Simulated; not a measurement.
## CuO under changes of volume

One of the cells (10.729 Å³/atom); the others are scaled copies at fixed shape and fractional positions:

```
CELL_PARAMETERS angstrom
2.87950 0.00000 0.00000
0.03907 2.87928 0.00000
0.01750 0.01724 5.17634
ATOMIC_POSITIONS crystal
Cu 0.00000 0.50000 0.00000
Cu 0.50000 0.00000 0.50000
O 0.99842 0.00167 0.74989
O 0.00158 0.99833 0.25011
```

The cell comes from a database or a generator and needn't be the stable form of this composition.

| Quantity | Value |
| --- | --- |
| Program | unnamed code |
| Functional | PBEsol |
| Potentials or basis | all-electron LAPW, scalar-relativistic |
| Cutoff | 447 eV (chosen from the basis error) |
| Basis error allowed | 0.001 eV/atom |
| k mesh | 9 × 9 × 5 |
| Occupations | fermi-dirac, width 0.05 eV |
| Spin | no spin polarisation |

```tsv
volume (Å³/atom)	energy over the lowest point (meV/atom)	pressure (GPa)	largest force (eV/Å)
10.085	14.69	9.8	0.012
10.300	4.55	5.4	0.012
10.515	0.00	1.5	0.012
10.729	?	?	?
10.944	5.30	-5.2	0.013
11.158	14.14	-7.9	0.014
11.373	26.50	-10.4	0.015
```

Question: What does the run at 10.729 Å³/atom give?

Answer: Energy over the lowest point 0.43 meV/atom; pressure -2.0 GPa; largest force 0.013 eV/Å.

Worked out: A Birch-Murnaghan fit of order 3 (a polynomial in V^(-2/3)) to the other rows has its minimum at 10.60 Å³/atom with B0 = V·E''(V) = 175 GPa and B' = 4.6 at fixed shape and positions, which overstates the stiffness. It gives 0.43 meV/atom at 10.729 Å³/atom, against the run's 0.43, and -dE/dV = -2.0 GPa, against -2.0.

Energies are extrapolated to zero smearing.

Caveats: the run has no spin polarisation.

Run times: 7 timed runs behind this (PBEsol single point; inputs of 4 atoms) needed 57 to 69 s of wall time each (median 65 s), on 2 threads of Intel Xeon Platinum 8375C (Ice Lake). Launch command: `dft run input.yaml --threads 2 --pin off --max-ram 8192MiB --backend cpu --events-out ev --progress --plain --runs-dir out`. The hosts were shared, so the times are rough. The program was a development build.
